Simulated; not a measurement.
## Relaxation of Ti2O, step by step

Computed with an electronic-structure code (plane waves, PAW, 420 eV cutoff): PBE, scalar-relativistic, collinear spin, Γ-centred 14×14×8 mesh, 0.05 eV Gaussian smearing; PAW files: the program's generated set soft_2.

The chain of runs began from a cell as deposited in COD, expanded in volume.

```yaml
crystal:
  lattice:
    - [2.9290970918, 0.0, 0.0]
    - [-1.4645485459, 2.5366724917, 0.0]
    - [0.0, 0.0, 4.7286579223]
  atoms:
    - { symbol: Ti, position: [0.6666666667, 0.3333333333, 0.27874], spin: 2.0 }
    - { symbol: Ti, position: [0.3333333333, 0.6666666667, 0.72126], spin: 2.0 }
    - { symbol: O, position: [0.0, 0.0, 0.0] }
basis:
  ecutwfc: 420
  ecutrho_ratio: 4
kpoints:
  mp_grid: { grid: [14, 14, 8] }
hamiltonian:
  xc: pbe
scf:
  occupations: { method: gaussian, width: 0.05 }
output:
  forces: true
  stress: true
  eigenvalues: true
  populations: true
magnetization:
  spin_polarized: true
relax:
  f_tol: 0.01
  max_steps: 60
  cell: { stress_tol: 0.04 }
```

Launched as:
```sh
dft run input.yaml --threads 2 --pin off --max-ram 2662MiB --backend cpu --events-out ev --progress --plain --runs-dir out
```

Positions (Å) and forces (eV/Å) at the first step:

```xyz
3
Lattice="2.929 0.000 0.000 -1.465 2.537 0.000 0.000 0.000 4.729" Properties=species:S:1:pos:R:3:forces:R:3 pbc="T T T"
Ti    1.465    0.846    1.318    0.000    0.000   -1.092
Ti    0.000    1.691    3.411    0.000    0.000    1.092
O     0.000    0.000    0.000    0.000    0.000    0.000
```

Problem. Where does the relaxation end?

Solution. After 7 further evaluations the energy is 36.5 meV/atom lower and the largest force component 0.000 eV/Å; space group P-3m1.
```xyz
3
Lattice="2.980 0.000 0.000 -1.490 2.581 0.000 0.000 0.000 4.803" Properties=species:S:1:pos:R:3 pbc="T T T"
Ti    1.490    0.860    1.278
Ti    0.000    1.720    3.525
O     0.000    0.000    0.000
```

The course:

| step | E − E(end) (meV/atom) | largest force component (eV/Å) | P (GPa) | a (Å) | b (Å) | c (Å) | accepted |
| --- | --- | --- | --- | --- | --- | --- | --- |
| 1 | 36.49 | 1.092 | 9.64 | 2.929 | 2.929 | 4.729 | yes |
| 2 | 12.19 | 0.304 | -4.24 | 2.982 | 2.982 | 4.912 | yes |
| 3 | 2.20 | 0.001 | -1.29 | 2.983 | 2.983 | 4.819 | yes |
| 4 | 1.65 | 0.033 | 0.22 | 2.978 | 2.978 | 4.797 | yes |
| 5 | 1.65 | 0.001 | 0.00 | 2.979 | 2.979 | 4.801 | yes |
| 6 | 0.01 | 0.001 | 0.20 | 2.979 | 2.979 | 4.801 | yes |
| 7 | 0.03 | 0.000 | 0.00 | 2.980 | 2.980 | 4.803 | yes |
| 8 | 0.00 | 0.000 | 0.01 | 2.980 | 2.980 | 4.803 | yes |

Late in the path the plane-wave basis is renewed for the changed cell, which shifts energy and pressure at the same geometry (Pulay error), so rows before the renewal hold an offset.

Step 6 in full:

```xyz
3
Lattice="2.979 0.000 0.000 -1.489 2.580 0.000 0.000 0.000 4.801" Properties=species:S:1:pos:R:3:forces:R:3 pbc="T T T"
Ti    1.489    0.860    1.277    0.000    0.000    0.001
Ti    0.000    1.720    3.524    0.000    0.000   -0.001
O     0.000    0.000    0.000    0.000    0.000    0.000
```

Run time: 65 s on 2 threads of Arm Neoverse V2, on a shared host, peak memory 0.49 GiB.
